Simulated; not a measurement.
Sb: the effect of target pressure

Sb:

```xyz
2
Lattice="3.3545 0.0000 0.0000 -1.6773 2.9051 0.0000 0.0000 0.0000 5.4702" Properties=species:S:1:pos:R:3 pbc="T T T"
Sb    1.6773    0.9684    4.1026
Sb    0.0000    1.9367    1.3675
```

This isn't the form of Sb at room conditions, which is rhombohedral.

Alike in all runs:

```yaml
Program: an electronic-structure code
Task: relaxation of cell and atoms
Functional: PBEsol
Potentials_or_basis: built-in PAW
Cutoff: "420 eV (not typed: the program's choice for these potentials)"
k_mesh: 9 × 9 × 5
Occupations: fermi-dirac, width 0.05 eV
Spin: no spin polarisation
```

Each run relaxes the cell or the atoms first.

```csv
target pressure,relaxed volume (Å³/atom)
0 GPa,26.04
2 GPa,25.27
5 GPa,24.38
10 GPa,23.23
20 GPa,?
30 GPa,20.29
```

**Question.** What does the run with target pressure 20 GPa give?

**Answer.** Relaxed volume 21.53 Å³/atom.

Worked out: In Murnaghan's law V^(-B') rises as a straight line in P. The other rows fit best with B' = 4.3, V0 = 26.02 Å³/atom and B0 = 67 GPa, which gives 21.49 Å³/atom at 20 GPa, against the run's 21.53.

Caveats: the plane-wave basis is chosen anew once the cell has moved, so the energies of steps on either side of that aren't comparable; the PAW data sets come from PBE, with cores solved anew for the run's functional, which leaves a small shift of forces and pressure; the volume moved by over 15 % (some runs).

Timing: 6 timed runs behind this (PBEsol cell relaxation; inputs of 2 atoms) took 4.5 to 8.8 s of wall time each (median 5.4 s), on 2 threads of AMD EPYC 7R13 (Zen 3). Launch command: `dft run input.yaml --threads 2 --pin off --max-ram 5632MiB --backend cpu --events-out ev --progress --plain --runs-dir out`. The hosts were shared, and the program was a development build.
